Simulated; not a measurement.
Crystal: SnSeS.

```
Sn Se S
1.0
     3.76020    0.00000    0.00000
    -1.88010    3.25643    0.00000
     0.00000    0.00000    6.36403
Sn Se S
1 1 1
Cartesian
  0.0000 2.1710 0.0487
  0.0000 0.0000 4.8221
  1.8801 1.0855 1.4933
```

The cell comes from a database or a generator and needn't be the stable form of this composition.

* Program: an electronic-structure code
* Task: relaxation of cell and atoms
* Functional: PBEsol
* Dispersion: D4
* Potentials or basis: built-in PAW
* Cutoff: 420 eV (not typed: the program's choice for these potentials)
* k mesh: 8 × 8 × 4
* Occupations: fermi-dirac, width 0.05 eV
* Spin: no spin polarisation

At the start: volume 25.98 Å³/atom.

Task: How do energy, volume and symmetry change on relaxing?

Result: It ends after 7 steps and the volume is 23.03 Å³/atom (-11.3 %); space group P3m1 (No. 156, to 0.05 Å).

The path:
| step | energy change (eV) | largest force (eV/Å) | volume (Å³) |
| --- | --- | --- | --- |
| 1 | 0.0000 | 0.0594 | 77.93 |
| 2 | -0.0349 | 0.1489 | 74.42 |
| 3 | -0.0539 | 0.0237 | 71.86 |
| 4 | -0.0671 | 0.0111 | 68.95 |
| 5 | -0.0698 | 0.0444 | 68.82 |
| 6 | -0.0705 | 0.0034 | 69.10 |
| 7 | -0.0689 | 0.0042 | 69.10 |

Final structure:
```
Sn Se S
1.0
     3.71683    0.00000    0.00000
    -1.85841    3.21887    0.00000
     0.00000    0.00000    5.77553
Sn Se S
1 1 1
Direct
  0.33333 0.66667 0.00813
  0.00000 0.00000 0.73096
  0.66667 0.33333 0.26090
```

Caveat: the plane-wave basis is chosen anew once the cell has moved, so the energies of steps on either side of that aren't comparable; the PAW data sets come from PBE, with cores solved anew for the run's functional, which leaves a small shift of forces and pressure.

Time and hardware: the PBEsol+D4 cell relaxation behind this (3 atoms in its input) took 41 s on 2 threads of AMD EPYC (Zen 3), with a peak memory of 0.47 GiB. Command: `dft run input.yaml --threads 2 --pin off --max-ram 5632MiB --backend cpu --events-out ev --progress --plain --runs-dir out`. The host was shared, so the time is rough. The program was a development build.
